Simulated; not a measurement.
ScAg: levels with and without spin–orbit coupling

```
Sc Ag
1.0
     3.42110    0.00000    0.00000
     0.00000    3.42110    0.00000
     0.00000    0.00000    3.42110
Sc Ag
1 1
Direct
  0.50000 0.50000 0.50000
  0.00000 0.00000 0.00000
```

Atoms are numbered in the order listed.

The cell is the one relaxed in the Materials Project (mp-11237), not relaxed further here; entries there can be hypothetical.

Levels of theory: DFT, PBEsol, all-electron LAPW, scalar-relativistic; DFT, PBEsol, all-electron LAPW, Dirac equation with spin-orbit coupling.

Settings: a Γ-centred 10×10×10 k mesh, Fermi–Dirac smearing of 0.05 eV, basis error target 0.25 meV/atom, no spin polarisation.

Levels between -8 and 1 eV, each run counted from its own valence-band top where it has a gap, else its Fermi level. Scalar levels are listed once for both spins; with the coupling every spinor state is counted. Levels near the edges of the range can cross them.

Task: At Γ (0.000, 0.000, 0.000) the scalar-relativistic levels are -6.83, -5.65 (×2), -4.65 (×3), 0.54 (×2). What are they with spin–orbit coupling?

Result: -6.83 (×2), -5.72 (×4), -4.70 (×4), -4.42 (×2), 0.54 (×4).

Task: At X (0.000, 0.500, 0.000) the scalar-relativistic levels are -5.35, -5.32, -4.86 (×2), -4.53, -3.21, -2.44, 0.07. What are they with spin–orbit coupling?

Result: -5.45 (×2), -5.44 (×2), -4.89 (×2), -4.75 (×2), -4.43 (×2), -3.22 (×2), -2.43 (×2), 0.08 (×2).

Task: At M (0.500, 0.500, 0.000) the scalar-relativistic levels are -5.77, -5.47, -5.06 (×2), -4.12, -1.79, -0.01 (×2), 0.87. What are they with spin–orbit coupling?

Result: -5.83 (×2), -5.60 (×2), -5.05 (×2), -4.96 (×2), -4.08 (×2), -1.78 (×2), -0.09 (×2), 0.06 (×2), 0.88 (×2).

Of two timed runs behind this (inputs of 2 atoms), the shorter took 23 s of wall time and the longer 2.9 min, on one thread (processor not recorded). The program was a development build.
